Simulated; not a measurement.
Theory: DFT r2SCAN, scalar-relativistic, plane waves, PAW. Settings: cutoff 500 eV, Γ-centred meshes no coarser than 0.19 Å⁻¹ for metals and 0.3 Å⁻¹ for insulators (2π included), Gaussian smearing.

All energies are static (0 K, no zero-point motion). Larger cells and other orderings weren't all tried, so the list isn't exhaustive. The k mesh leaves about 4 meV/atom of noise in metals. No run is spin-polarised.

16 distinct structures were compared, and only named types are asked about.

Question: Which is lower for Rb, the omega or the bcc structure, and by how much?

Answer: The bcc structure, by 9 meV/atom. It takes 94.2 Å³/atom against 95.3.

Question: Which is lower for Rb, the dhcp or the omega structure, and by how much?

Answer: The dhcp structure, by 9 meV/atom. It takes 94.7 Å³/atom against 95.3.

Question: Which is lower for Rb, the omega or the hcp structure, and by how much?

Answer: The hcp structure, by 9 meV/atom. It takes 95.6 Å³/atom against 95.3.

Run times: 24 of the runs behind this (r2SCAN cell relaxation) took 16 s to 18 min of wall time each (median 2 min), on 1 to 4 threads (processor not recorded). The program was a development build.
